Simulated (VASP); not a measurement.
Write the native input for VASP 6.6.1 that does the following.

* Task: relaxation of cell and atoms
* Functional: PBE
* Potentials or basis: VASP PAW PBE potentials, release 64 (Mg, Se)
* Cutoff: 520 eV
* k mesh: 8 × 8 × 8
* Occupations: gaussian, width 0.1 eV
* Spin: no spin polarisation
* Further INCAR settings: ALGO = Normal; EDIFF = 1e-07; IBRION = 2; POTIM = 0.3; EDIFFG = -0.005; NSW = 60; ISIF = 3

The structure of MgSe lies in POSCAR:

```
MgSe                                    
1.0
    0.0000000000      2.7520764191      2.7520764191
    2.7520764191     -0.0000000000      2.7520764191
    2.7520764191      2.7520764191      0.0000000000
  Mg              Se            
     1     1
Direct
     0.0000000000000000    0.0000000000000000    0.0000000000000000
     0.5000000000000000    0.5000000000000000    0.5000000000000000
```

These files were run (other wordings do the same):

INCAR

```
PREC = Accurate
ENCUT = 520
EDIFF = 1E-7
ISMEAR = 0
SIGMA = 0.1
LREAL = F
LASPH = T
NELM = 120
ALGO = Normal
ISIF = 3
LWAVE = F
LCHARG = F
GGA = PE
IBRION = 2
NSW = 60
EDIFFG = -0.005
POTIM = 0.3
```

KPOINTS

```
regular mesh
0
Gamma
  8 8 8
```

Potentials or basis: VASP PAW PBE potentials, release 64 (Mg, Se).

Launch:

```sh
$ cat potpaw_PBE.64/Mg/POTCAR potpaw_PBE.64/Se/POTCAR > POTCAR
$ mpirun -np 1 vasp_std > vasp.out
```

It gave:

```yaml
Pressure_after_relaxing: 0.0 GPa
Band_gap_on_the_k_mesh: 1.75 eV, indirect (least direct gap 2.40 eV)
```

Caveat: the relaxation stopped at its first step, so nothing moved.

Wall time 14 s on 1 thread of Intel(R) Xeon(R) Platinum 8488C (Sapphire Rapids) (shared host), peak memory 0.16 GiB.
